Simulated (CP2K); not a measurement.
Runs of CP2K 2026.2 on MgO. It takes space group Fm-3m (No. 225, cubic). The conventional cell has a = 4.194 Å, b = 4.194 Å, c = 4.194 Å, α = 90.00°, β = 90.00°, γ = 90.00°. Around Mg (site symmetry m-3m) lie 6 O at 2.10 Å. Around O (site symmetry m-3m) lie 6 Mg at 2.10 Å. The cell is a database's computed one.

| task | level | potentials or basis | smearing | EPS_DEFAULT | NGRIDS | points a segment of the path (NPOINTS) | bands added on the path | cutoff of the non-local correlation (Ry) | gap on the mesh (eV) | pressure (GPa) | V0 of scaled cells (Å³/atom) | B0 (GPa) |
| --- | --- | --- | --- | --- | --- | --- | --- | --- | --- | --- | --- | --- |
| single point | PBEsol | POTENTIAL_UZH Mg GTH-PBE-q10, O GTH-PBE-q6; TZVP-MOLOPT-PBE-GTH basis | fermi-dirac 0.05 eV | 1.0E-10 | 5 | - | - | - | 4.68 | 7.0 | - | - |
| single point | PBE | GTH_POTENTIALS Mg GTH-BLYP-q10, O GTH-BLYP-q6; DZVP-MOLOPT-SR-GTH basis | fermi-dirac 0.05 eV | 1.0E-9 | 4 | - | - | - | 4.77 | 10.4 | - | - |
| band structure | LDA | POTENTIAL_UZH Mg GTH-PBE-q10, O GTH-PBE-q6; TZVP-MOLOPT-PBE-GTH basis | fermi-dirac 0.05 eV | 1.0E-9 | 4 | 6 | 6 | - | 4.56 | (b) | - | - |
| band structure | BLYP | POTENTIAL_UZH Mg GTH-PBE-q10, O GTH-PBE-q6; TZVP-MOLOPT-PBE-GTH basis | fermi-dirac 0.05 eV | 1.0E-9 | 4 | 6 | 6 | - | 5.04 | 13.4 | - | - |
| equation of state | PBEsol | POTENTIAL_UZH Mg GTH-PBE-q10, O GTH-PBE-q6; TZVP-MOLOPT-PBE-GTH basis | fermi-dirac 0.05 eV | 1.0E-10 | 5 | - | - | - | - | - | 9.61 | 156 |
| band structure | rev-vdW-DF2 | POTENTIAL_UZH Mg GTH-PBE-q10, O GTH-PBE-q6; TZVP-MOLOPT-PBE-GTH basis | fermi-dirac 0.05 eV | 1.0E-9 | 4 | 6 | 6 | 300 | 4.84 | (a) | - | - |
| equation of state | r2SCAN | POTENTIAL_UZH Mg GTH-SCAN-q10, O GTH-SCAN-q6; TZVP-MOLOPT-SCAN-GTH basis | fermi-dirac 0.05 eV | 1.0E-9 | 5 | - | - | - | - | - | 9.47 | 169 |
| equation of state | LDA | GTH_POTENTIALS Mg GTH-PADE-q10, O GTH-PADE-q6; TZVP-MOLOPT-PBE-GTH basis | fermi-dirac 0.05 eV | 1.0E-9 | 5 | - | - | - | - | - | 9.24 | 171 |
| single point | PBE | POTENTIAL_UZH Mg GTH-SCAN-q10, O GTH-SCAN-q6; DZVP-MOLOPT-SR-GTH basis | fermi-dirac 0.05 eV | 1.0E-9 | 4 | - | - | - | 4.94 | 10.1 | - | - |
| single point | PBE | POTENTIAL_UZH Mg GTH-PBE-q10, O GTH-PBE-q6; TZVP-MOLOPT-PBE-GTH basis | fermi-dirac 0.05 eV | 1.0E-9 | 4 | - | - | - | 4.82 | 10.9 | - | - |
| single point | PBE | POTENTIAL_UZH Mg GTH-PBE-q10, O GTH-PBE-q6; TZVP-MOLOPT-PBE-GTH basis | gaussian 0.1 eV | 1.0E-10 | 4 | - | - | - | 4.82 | 10.9 | - | - |
| single point | PBE+D3(BJ)+ATM | POTENTIAL_UZH Mg GTH-PBE-q10, O GTH-PBE-q6; TZVP-MOLOPT-PBE-GTH basis | fermi-dirac 0.05 eV | 1.0E-9 | 4 | - | - | - | 4.82 | 6.2 | - | - |

Alike in all rows: no spin polarisation; cell as given; k mesh 11 × 11 × 11.

**Question.** Estimate the missing entries.

**Answer.** (a) 8.3; (b) 1.8.

Caveats: the basis of atomic orbitals isn't converged, which shifts pressures, moduli and gaps; the potentials were made for another functional, which shifts forces and pressure (some runs); an odd mesh through Γ misses points on the zone boundary, where band edges often lie (some runs); the run breaks the cell's symmetry a little (some runs).

Not every run made on this cell is shown here.

Run times: 12 timed runs behind this (inputs of 2 atoms) took 42 s to 5.7 min of wall time each (median 45 s), on one thread of various AMD EPYC, Arm Neoverse and Intel Xeon processors. For example: PBEsol single point, 42 s; BLYP band structure, 43 s; LDA band structure, 44 s; rev-vdW-DF2 band structure, 45 s; r2SCAN equation of state, 5.4 min; PBEsol equation of state, 5.7 min. This isn't a like-for-like benchmark. The hosts were shared, so the times are rough.
